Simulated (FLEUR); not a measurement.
# SnSe2 (P-3m1) in FLEUR: notebook, part 2 of 2

FLEUR MaX-R8.1 (patched build s14).

## (3) Equation of state, LDA exchange alone (X-alpha), 24.18 Å³/atom (volume scaled by 0.94)

Changes to inp.xml since step 2:

```diff
@@ -24,3 +24,3 @@
       <xi:include xmlns:xi="http://www.w3.org/2001/XInclude" href="sym.xml"> </xi:include>
-      <bulkLattice scale="1.0">
+      <bulkLattice scale="0.9795861087">
          <bravaisMatrix>
@@ -34,3 +34,3 @@
       <species name="Tin (Sn)" element="Sn" atomicNumber="50">
-         <mtSphere radius="2.41" gridPoints="797" logIncrement="0.016"/>
+         <mtSphere radius="2.34" gridPoints="797" logIncrement="0.016"/>
          <atomicCutoffs lmax="10" lnonsphr="8"/>
@@ -50,3 +50,3 @@
       <species name="Selenium (Se)" element="Se" atomicNumber="34">
-         <mtSphere radius="2.28" gridPoints="753" logIncrement="0.017"/>
+         <mtSphere radius="2.21" gridPoints="753" logIncrement="0.017"/>
          <atomicCutoffs lmax="9" lnonsphr="7"/>
```

Potentials or basis: all-electron, FLAPW.

On the command line:

```sh
$ inpgen -f crystal.txt -profile fastHighL
$ # inp.xml edited to the form shown
$ fleur
```

Wall time 45 s (1 thread of Intel Xeon Platinum 8375C at 2.90GHz (Ice Lake), shared host); peak memory 0.09 GiB.

The run converged. Its results:

```
Free energy                                           : -299788.5122 eV
Band gap on the k mesh                                : 0.70 eV, indirect (least direct gap 1.12 eV)
Valence electrons inside the program's atomic spheres : Sn 19.51; Se 13.94 (radii Sn 2.34, Se 2.21 bohr)
```

Caveat: the plane-wave cutoff is short for the semicore states, which can make moduli rough; spin-orbit coupling is left out, which moves the levels of the heavy elements; an odd mesh through Γ misses points on the zone boundary, where band edges often lie.

## (4) Equation of state, LDA exchange alone (X-alpha), 24.70 Å³/atom (volume scaled by 0.96)

Changes to inp.xml since step 3:

```diff
@@ -24,3 +24,3 @@
       <xi:include xmlns:xi="http://www.w3.org/2001/XInclude" href="sym.xml"> </xi:include>
-      <bulkLattice scale="0.9795861087">
+      <bulkLattice scale="0.9864848297">
          <bravaisMatrix>
```

On the command line:

```sh
$ inpgen -f crystal.txt -profile fastHighL
$ # inp.xml edited to the form shown
$ fleur
```

Wall time 47 s (1 thread of Intel Xeon Platinum 8375C at 2.90GHz (Ice Lake), shared host); peak memory 0.09 GiB.

Results (log left out):

```yaml
Free_energy: -299788.6037 eV
Band_gap_on_the_k_mesh: 0.67 eV, indirect (least direct gap 1.02 eV)
Valence_electrons_inside_the_program's_atomic_spheres: Sn 19.49; Se 13.93 (radii Sn 2.34, Se 2.21 bohr)
```

Caveat: the plane-wave cutoff is short for the semicore states, which can make moduli rough; spin-orbit coupling is left out, which moves the levels of the heavy elements; an odd mesh through Γ misses points on the zone boundary, where band edges often lie.

## (5) Equation of state, LDA exchange alone (X-alpha), 25.73 Å³/atom

Changes to inp.xml since step 4:

```diff
@@ -24,3 +24,3 @@
       <xi:include xmlns:xi="http://www.w3.org/2001/XInclude" href="sym.xml"> </xi:include>
-      <bulkLattice scale="0.9864848297">
+      <bulkLattice scale="1.0000000000">
          <bravaisMatrix>
```

On the command line:

```sh
$ inpgen -f crystal.txt -profile fastHighL
$ # inp.xml edited to the form shown
$ fleur
```

It took 48 s on 1 thread of Intel Xeon Platinum 8375C at 2.90GHz (Ice Lake), shared host; peak memory 0.09 GiB.

The run converged. Its results:

```
Free energy                                           : -299788.7309 eV
Band gap on the k mesh                                : 0.63 eV, indirect (least direct gap 0.83 eV)
Valence electrons inside the program's atomic spheres : Sn 19.45; Se 13.90 (radii Sn 2.34, Se 2.21 bohr)
```

Caveat: the plane-wave cutoff is short for the semicore states, which can make moduli rough; spin-orbit coupling is left out, which moves the levels of the heavy elements; an odd mesh through Γ misses points on the zone boundary, where band edges often lie.

## (6) Equation of state, LDA exchange alone (X-alpha), 26.76 Å³/atom (volume scaled by 1.04)

Changes to inp.xml since step 5:

```diff
@@ -24,3 +24,3 @@
       <xi:include xmlns:xi="http://www.w3.org/2001/XInclude" href="sym.xml"> </xi:include>
-      <bulkLattice scale="1.0000000000">
+      <bulkLattice scale="1.0131594038">
          <bravaisMatrix>
```

Potentials or basis: all-electron, FLAPW.

On the command line:

```sh
$ inpgen -f crystal.txt -profile fastHighL
$ # inp.xml edited to the form shown
$ fleur
```

Wall time 51 s (1 thread of Intel Xeon Platinum 8375C at 2.90GHz (Ice Lake), shared host); peak memory 0.09 GiB.

The run converged. Its results:

| Quantity | Value |
| --- | --- |
| Free energy | -299788.7960 eV |
| Band gap on the k mesh | 0.58 eV, indirect (least direct gap 0.68 eV) |
| Valence electrons inside the program's atomic spheres | Sn 19.42; Se 13.87 (radii Sn 2.34, Se 2.21 bohr) |

Caveat: the plane-wave cutoff is short for the semicore states, which can make moduli rough; spin-orbit coupling is left out, which moves the levels of the heavy elements; an odd mesh through Γ misses points on the zone boundary, where band edges often lie.

## (7) Equation of state, LDA exchange alone (X-alpha), 27.27 Å³/atom (volume scaled by 1.06)

Changes to inp.xml since step 6:

```diff
@@ -24,3 +24,3 @@
       <xi:include xmlns:xi="http://www.w3.org/2001/XInclude" href="sym.xml"> </xi:include>
-      <bulkLattice scale="1.0131594038">
+      <bulkLattice scale="1.0196128224">
          <bravaisMatrix>
```

On the command line:

```sh
$ inpgen -f crystal.txt -profile fastHighL
$ # inp.xml edited to the form shown
$ fleur
```

Wall time 53 s (1 thread of Intel Xeon Platinum 8375C at 2.90GHz (Ice Lake), shared host); peak memory 0.09 GiB.

Results (log left out):

```yaml
Free_energy: -299788.8093 eV
Band_gap_on_the_k_mesh: 0.55 eV, indirect (least direct gap 0.61 eV)
Valence_electrons_inside_the_program's_atomic_spheres: Sn 19.40; Se 13.86 (radii Sn 2.34, Se 2.21 bohr)
```

Caveat: the plane-wave cutoff is short for the semicore states, which can make moduli rough; spin-orbit coupling is left out, which moves the levels of the heavy elements; an odd mesh through Γ misses points on the zone boundary, where band edges often lie.

## (8) Equation of state, LDA exchange alone (X-alpha)

This step only gathers the single runs of the series.

What came out:

| Item | Value |
| --- | --- |
| Equilibrium volume | 27.63 Å³/atom (rough: see the caveat) |
| Bulk modulus at fixed shape and positions | 57 GPa (rough) |

Energy against volume, from the lowest point:
```
volume (Å³/atom)  energy (meV/atom)
          24.182              99.03
          24.697              68.55
          25.726              26.16
          26.755               4.45
          27.270               0.00
```

Caveat: the minimum lies near or beyond the end of the volumes run; the plane-wave cutoff is short for the semicore states, which can make moduli rough; the cell was scaled at fixed shape and fractional positions, which overstates the stiffness of a crystal with free parameters, most of all of layers and chains.
